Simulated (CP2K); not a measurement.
Runs of CP2K 2026.2 on ZrO2. It takes space group Pca2_1 (No. 29, orthorhombic). Conventional cell: a = 5.260 Å, b = 5.068 Å, c = 5.077 Å, α = 90.00°, β = 90.00°, γ = 90.00°. Zr (site symmetry 1) is surrounded by 7 O at 2.05 to 2.26 Å. O (site symmetry 1) is surrounded by 4 Zr at 2.11 to 2.26 Å. Around O (site symmetry 1) lie 3 Zr at 2.05 to 2.15 Å. Measurements of this composition are mostly on another form, of space group No. 14.

| level | potentials or basis | smearing | NGRIDS | bands added on the path | CUTOFF of the grids | gap on the mesh (eV) | pressure (GPa) | largest force (eV/Å) |
| --- | --- | --- | --- | --- | --- | --- | --- | --- |
| PBEsol | POTENTIAL_UZH Zr GTH-PBE-q12, O GTH-PBE-q6; TZVP-MOLOPT-PBE-GTH basis | fermi-dirac 0.01 eV | 5 | 2 | 600 Ry | 3.84 | (c) | 0.24 |
| TB-mBJ | POTENTIAL_UZH Zr GTH-PBE-q12, O GTH-PBE-q6; TZVP-MOLOPT-PBE-GTH basis | fermi-dirac 0.05 eV | 4 | 4 | 850 Ry | (b) | - | - |
| r2SCAN | POTENTIAL_UZH Zr GTH-SCAN-q12, O GTH-SCAN-q6; TZVP-MOLOPT-SCAN-GTH basis | fermi-dirac 0.0259 eV | 4 | 2 | 850 Ry | (d) | 4.7 | 0.24 |
| LDA | GTH_POTENTIALS Zr GTH-PADE-q12, O GTH-PADE-q6; TZVP-MOLOPT-PBE-GTH basis | fermi-dirac 0.05 eV | 5 | 2 | 600 Ry | 3.71 | -6.5 | 0.22 |
| PBE | POTENTIAL_UZH Zr GTH-PBE-q12, O GTH-PBE-q6; TZVP-MOLOPT-PBE-GTH basis | fermi-dirac 0.1 eV | 5 | 4 | 600 Ry | 3.90 | (a) | 0.28 |

Alike in all rows: task band structure; no spin polarisation; cell as given; k mesh 5 × 5 × 5.

Question: Estimate the missing entries.

Answer: (a) 8.4; (b) 4.13; (c) 2.2; (d) 4.41.

Caveats: the basis of atomic orbitals isn't converged, which shifts pressures, moduli and gaps; the potentials were made for another functional, which shifts forces and pressure (some runs); this is a model potential without an energy functional, so only levels have meaning (some runs).

A k mesh can miss the band edges, and the runs leave out spin-orbit coupling on Zr.

Wall time of the runs with 12 atoms in the input: PBE band structure, 30 s; LDA band structure, 30 s; PBEsol band structure, 31 s; r2SCAN band structure, 81 s; TB-mBJ band structure, 1.8 min. They ran on 8 MPI ranks of AMD EPYC 9R45 (Zen 5). Launch command: `OMP_NUM_THREADS=1 mpirun -n 8 cp2k.psmp -i zro2_bands.inp -o zro2_bands.out`. The times give a sense of scale, and aren't a controlled comparison. The hosts were shared with other jobs, which can slow a run.
